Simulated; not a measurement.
# GaAs with a defect (Bi on a Ga site): a single-point run

Aim: the field gradients at the nuclei of GaAs with a defect (Bi on a Ga site), from a sound single-point run.

Program: an electronic-structure code. Level of theory: DFT, PBE, plane-wave PAW, default files, scalar-relativistic. These are calculated values, not measurements.

### 1 The system as given

The structure is cubic, space group F-43m (No. 216). Conventional cell: a = 16.961 Å, b = 16.961 Å, c = 16.961 Å, α = 90.00°, β = 90.00°, γ = 90.00°. Bi (site symmetry -43m) is surrounded by 4 As at 2.45 Å. Ga (site symmetry m) is surrounded by 4 As at 2.45 Å. Ga (site symmetry 3m) is surrounded by 4 As at 2.45 Å. Around Ga (site symmetry 2mm) lie 4 As at 2.45 Å. As (site symmetry 3m) has 1 Bi at 2.45 Å and 3 Ga at 2.45 Å as nearest neighbours. Around As (site symmetry 2mm) lie 4 Ga at 2.45 Å. As (site symmetry m) is surrounded by 4 Ga at 2.45 Å. Only part of the 10 independent sites is listed.

As a file:

```xyz
54
Lattice="0.0000 8.4805 8.4805 8.4805 0.0000 8.4805 8.4805 8.4805 0.0000" Properties=species:S:1:pos:R:3 pbc="T T T"
Bi    0.0000    0.0000    0.0000
Ga    2.8268    2.8268    0.0000
Ga    5.6537    5.6537    0.0000
Ga    2.8268    0.0000    2.8268
Ga    5.6537    2.8268    2.8268
Ga    8.4805    5.6537    2.8268
Ga    5.6537    0.0000    5.6537
Ga    8.4805    2.8268    5.6537
Ga   11.3074    5.6537    5.6537
Ga    0.0000    2.8268    2.8268
Ga    2.8268    5.6537    2.8268
Ga    5.6537    8.4805    2.8268
Ga    2.8268    2.8268    5.6537
Ga    5.6537    5.6537    5.6537
Ga    8.4805    8.4805    5.6537
Ga    5.6537    2.8268    8.4805
Ga    8.4805    5.6537    8.4805
Ga   11.3074    8.4805    8.4805
Ga    0.0000    5.6537    5.6537
Ga    2.8268    8.4805    5.6537
Ga    5.6537   11.3074    5.6537
Ga    2.8268    5.6537    8.4805
Ga    5.6537    8.4805    8.4805
Ga    8.4805   11.3074    8.4805
Ga    5.6537    5.6537   11.3074
Ga    8.4805    8.4805   11.3074
Ga   11.3074   11.3074   11.3074
As    1.4134    1.4134    1.4134
As    4.2403    4.2403    1.4134
As    7.0671    7.0671    1.4134
As    4.2403    1.4134    4.2403
As    7.0671    4.2403    4.2403
As    9.8940    7.0671    4.2403
As    7.0671    1.4134    7.0671
As    9.8940    4.2403    7.0671
As   12.7208    7.0671    7.0671
As    1.4134    4.2403    4.2403
As    4.2403    7.0671    4.2403
As    7.0671    9.8940    4.2403
As    4.2403    4.2403    7.0671
As    7.0671    7.0671    7.0671
As    9.8940    9.8940    7.0671
As    7.0671    4.2403    9.8940
As    9.8940    7.0671    9.8940
As   12.7208    9.8940    9.8940
As    1.4134    7.0671    7.0671
As    4.2403    9.8940    7.0671
As    7.0671   12.7208    7.0671
As    4.2403    7.0671    9.8940
As    7.0671    9.8940    9.8940
As    9.8940   12.7208    9.8940
As    7.0671    7.0671   12.7208
As    9.8940    9.8940   12.7208
As   12.7208   12.7208   12.7208
```

### 2 Input and run

input.yaml reads:

```yaml
crystal:
  lattice:
    - [0.0, 8.48055, 8.48055]
    - [8.48055, 0.0, 8.48055]
    - [8.48055, 8.48055, 0.0]
  atoms:
    - { symbol: Bi, position: [0.0, 0.0, 0.0] }
    - { symbol: Ga, position: [0.0, 0.0, 0.3333333333] }
    - { symbol: Ga, position: [0.0, 0.0, 0.6666666667] }
    - { symbol: Ga, position: [0.0, 0.3333333333, 0.0] }
    - { symbol: Ga, position: [0.0, 0.3333333333, 0.3333333333] }
    - { symbol: Ga, position: [0.0, 0.3333333333, 0.6666666667] }
    - { symbol: Ga, position: [0.0, 0.6666666667, 0.0] }
    - { symbol: Ga, position: [0.0, 0.6666666667, 0.3333333333] }
    - { symbol: Ga, position: [0.0, 0.6666666667, 0.6666666667] }
    - { symbol: Ga, position: [0.3333333333, 0.0, 0.0] }
    - { symbol: Ga, position: [0.3333333333, 0.0, 0.3333333333] }
    - { symbol: Ga, position: [0.3333333333, 0.0, 0.6666666667] }
    - { symbol: Ga, position: [0.3333333333, 0.3333333333, 0.0] }
    - { symbol: Ga, position: [0.3333333333, 0.3333333333, 0.3333333333] }
    - { symbol: Ga, position: [0.3333333333, 0.3333333333, 0.6666666667] }
    - { symbol: Ga, position: [0.3333333333, 0.6666666667, 0.0] }
    - { symbol: Ga, position: [0.3333333333, 0.6666666667, 0.3333333333] }
    - { symbol: Ga, position: [0.3333333333, 0.6666666667, 0.6666666667] }
    - { symbol: Ga, position: [0.6666666667, 0.0, 0.0] }
    - { symbol: Ga, position: [0.6666666667, 0.0, 0.3333333333] }
    - { symbol: Ga, position: [0.6666666667, 0.0, 0.6666666667] }
    - { symbol: Ga, position: [0.6666666667, 0.3333333333, 0.0] }
    - { symbol: Ga, position: [0.6666666667, 0.3333333333, 0.3333333333] }
    - { symbol: Ga, position: [0.6666666667, 0.3333333333, 0.6666666667] }
    - { symbol: Ga, position: [0.6666666667, 0.6666666667, 0.0] }
    - { symbol: Ga, position: [0.6666666667, 0.6666666667, 0.3333333333] }
    - { symbol: Ga, position: [0.6666666667, 0.6666666667, 0.6666666667] }
    - { symbol: As, position: [0.0833333333, 0.0833333333, 0.0833333333] }
    - { symbol: As, position: [0.0833333333, 0.0833333333, 0.4166666667] }
    - { symbol: As, position: [0.0833333333, 0.0833333333, 0.75] }
    - { symbol: As, position: [0.0833333333, 0.4166666667, 0.0833333333] }
    - { symbol: As, position: [0.0833333333, 0.4166666667, 0.4166666667] }
    - { symbol: As, position: [0.0833333333, 0.4166666667, 0.75] }
    - { symbol: As, position: [0.0833333333, 0.75, 0.0833333333] }
    - { symbol: As, position: [0.0833333333, 0.75, 0.4166666667] }
    - { symbol: As, position: [0.0833333333, 0.75, 0.75] }
    - { symbol: As, position: [0.4166666667, 0.0833333333, 0.0833333333] }
    - { symbol: As, position: [0.4166666667, 0.0833333333, 0.4166666667] }
    - { symbol: As, position: [0.4166666667, 0.0833333333, 0.75] }
    - { symbol: As, position: [0.4166666667, 0.4166666667, 0.0833333333] }
    - { symbol: As, position: [0.4166666667, 0.4166666667, 0.4166666667] }
    - { symbol: As, position: [0.4166666667, 0.4166666667, 0.75] }
    - { symbol: As, position: [0.4166666667, 0.75, 0.0833333333] }
    - { symbol: As, position: [0.4166666667, 0.75, 0.4166666667] }
    - { symbol: As, position: [0.4166666667, 0.75, 0.75] }
    - { symbol: As, position: [0.75, 0.0833333333, 0.0833333333] }
    - { symbol: As, position: [0.75, 0.0833333333, 0.4166666667] }
    - { symbol: As, position: [0.75, 0.0833333333, 0.75] }
    - { symbol: As, position: [0.75, 0.4166666667, 0.0833333333] }
    - { symbol: As, position: [0.75, 0.4166666667, 0.4166666667] }
    - { symbol: As, position: [0.75, 0.4166666667, 0.75] }
    - { symbol: As, position: [0.75, 0.75, 0.0833333333] }
    - { symbol: As, position: [0.75, 0.75, 0.4166666667] }
    - { symbol: As, position: [0.75, 0.75, 0.75] }
kpoints:
  mp_grid: { grid: [1, 1, 1] }
scf:
  occupations: { method: fermi_dirac, width: 0.01 }
  max_iter: 50
hamiltonian:
  xc: pbe
  pseudopotentials: { kind: paw }
output:
  forces: true
  stress: true
  populations: true
  efg:
    quadrupole_moments_barn: { Bi: -0.516, Ga: 0.107, As: 0.311 }
    contact_densities: true
```

The run is started by

```console
dft run input.yaml --threads 4 --pin off --max-ram 10240MiB --backend cpu --events-out ev --progress --plain --runs-dir out
```

What happens when this is run?

The run converged and reported no error, with warnings (gradients without spin orbit). It gives a largest force of 3.5 eV/Å, which is large; a structure far from rest gives such values too, whatever the setting.

Look at the input: kpoints.mp_grid.grid is [1, 1, 1]. Band dispersion is ignored when only one k-point is used.

To check: set kpoints.mp_grid.grid to [2, 2, 2].

Timing: of two timed runs behind this (inputs of 54 atoms), the shorter took 28 s of wall time and the longer 86 s, on 4 threads of Arm Neoverse V1. The hosts were shared, so the times are rough. The program was a development build.
